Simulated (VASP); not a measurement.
Crystal: PrSb.

```
Pr Sb
1.0
     0.00000    3.19000    3.19000
     3.19000    0.00000    3.19000
     3.19000    3.19000    0.00000
Pr Sb
1 1
Direct
  0.00000 0.00000 0.00000
  0.50000 0.50000 0.50000
```

Base run:

| Property | Result |
| --- | --- |
| Program | VASP 6.6.1 |
| Functional | LDA |
| Potentials or basis | VASP PAW PBE potentials, release 64 (Pr, Sb) |
| Cutoff | 520 eV |
| k mesh | 7 × 7 × 7 |
| Occupations | gaussian, width 0.05 eV |
| Spin | collinear spin, typed start |
| Starting moments | [0.45, 0.0] μB |
| Fixed moment | 0.45 μB |

Its results: pressure -4.8 GPa; net moment 0.45 μB per cell; site moments Pr +0.47; Sb -0.03 μB.

Problem. The run is repeated on the same cell with these changes: fixed moment from 0.45 μB to none; moments at the start from [0.45, 0.0] to [2.0, 0.0]. What comes out?

Solution. Pressure -3.5 GPa; net moment 1.98 μB per cell; site moments Pr +1.92; Sb -0.06 μB.

Caveats: the magnetic or orbital state may not be the lowest; the PAW data sets were made with another functional, which shifts forces and pressure a little; the total moment is fixed, so each spin has its own Fermi level (some runs).

Time and hardware: of two timed runs behind this (LDA single point; inputs of 2 atoms), the shorter needed 90 s of wall time and the longer 2.2 min, on one MPI rank of AMD EPYC 9R45 (Zen 5). Launch command: `mpirun -np 1 vasp_std > vasp.out`. The hosts were shared with other jobs.
